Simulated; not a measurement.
A run on SrHfO3 (Pm-3m) from a database structure left the output below. The starting cell comes from a relaxation with PBE.

The cell given to it:
```xyz
5
Lattice="4.1501 0.0000 0.0000 0.0000 4.1501 0.0000 0.0000 0.0000 4.1501" Properties=species:S:1:pos:R:3 pbc="T T T"
Sr    2.0750    2.0750    2.0750
Hf    0.0000    0.0000    0.0000
O     0.0000    2.0750    0.0000
O     0.0000    0.0000    2.0750
O     2.0750    0.0000    0.0000
```

What the program printed (shortened):
```
Functional definition: r2SCAN
Crystal: 5 atoms, lattice volume = 71.478 Å³
Basis set: ecut = 500 eV, 1839 PW (Γ)
Bands: 33, of which v1, the nominal top of the filled ones, is band 27 counted from 1 (26 counted from 0)
Symmetry: 48 space group operations
Space group: Pm-3m (ITA 221)
k-points: 20 of 216
preconditioner: auto → Resta (q_TF=auto, 2.604 Å⁻¹)  ε∞=3.9  [insulator: Δε(μ)=4.443 eV  σ=0.020 eV  ℏωp=31.1 eV]
relax step 1: F+E_penalty+E_count = -21004.17814270 eV  P = -3.851 GPa  Ω = 71.478 Å³
relax step 2: F+E_penalty+E_count = -21004.19534980 eV  P = +1.761 GPa  Ω = 69.148 Å³
relax step 3: F+E_penalty+E_count = -21004.19883968 eV  P = -0.066 GPa  Ω = 69.862 Å³
relax step 4: F+E_penalty+E_count = -21004.19885464 eV  P = -0.001 GPa  Ω = 69.836 Å³
relax step 5: F+E_penalty+E_count = -21004.19821471 eV  P = +0.007 GPa  Ω = 69.836 Å³  (SCF on a basis re-selected at this cell)
SCF converged after 6 iterations
Free energy (F): -21004.198215 eV
Fermi energy:    12.786327 eV
--- Per-component energies (eV) ---
  E_band       = -161.971485
  E_kinetic    = 1198.361264
  E_local      = -8268.677387
  E_nonlocal   = -903.109124
  E_hartree    = 3645.762724
  E_xc         = -669.999980
  E_vxc        = -791.960125
  E_paw        = -10148.758206
  E_vpaw       = 1267.435037
  E_vtau       = 44.450306
  E_ewald      = -5857.860285
  E_core_change = 0.079663
--- Forces (eV/Å), atoms counted from 1 ---
  atom   1  Sr      0.00000      0.00000      0.00000
  atom   2  Hf      0.00000      0.00000      0.00000
  atom   3  O       0.00000      0.00000      0.00000
  atom   4  O       0.00000      0.00000      0.00000
  atom   5  O       0.00000      0.00000      0.00000
--- Stress (GPa, compression-positive) ---
        0.007065       0.000000       0.000000
        0.000000       0.007065       0.000000
        0.000000       0.000000       0.007065
  P = ⅓ Tr σ = 0.0071 GPa (0.071 kbar)
--- Relaxed structure (4 steps of the walk, 4 accepted, 1 SCFs on fresh bases) ---
  F+E_penalty+E_count = -21004.19821471 eV
  cell:  # Å, volume = 69.8358 Å³
    - [4.118061, 0.000000, 0.000000]
    - [0.000000, 4.118061, 0.000000]
    - [0.000000, 0.000000, 4.118061]
  atoms:
    - { symbol: Sr, position: [0.500000, 0.500000, 0.500000] }
    - { symbol: Hf, position: [0.000000, 0.000000, 0.000000] }
    - { symbol: O, position: [0.000000, 0.500000, 0.000000] }
    - { symbol: O, position: [0.000000, 0.000000, 0.500000] }
    - { symbol: O, position: [0.500000, 0.000000, 0.000000] }
```

Question: Reconstruct the input.

Answer:
```yaml
crystal:
  # lattice and atoms as above
kpoints:
  mp_grid: { grid: [6, 6, 6] }
hamiltonian:
  xc: r2scan
scf:
  occupations: { method: fermi_dirac, width: 0.02 }
relax:
  f_tol: 0.005
  cell: {}
```
The term E_vtau belongs to a meta-GGA, which reads the kinetic-energy density. The relax steps with a changing cell volume need the relax block with cell. This is the file that was run; thresholds and some counts can't be read off the log exactly.

Command: `dft run input.yaml --threads 2 --pin off --max-ram 29491MiB --backend cpu --events-out ev --progress --plain --runs-dir out`. Wall time 11 s on 2 threads of AMD EPYC 7R13 Processor (Zen 3), on a shared host, load about 0.8 per core; peak host memory 0.69 GiB.

Calculated for a static, non-magnetic cell.
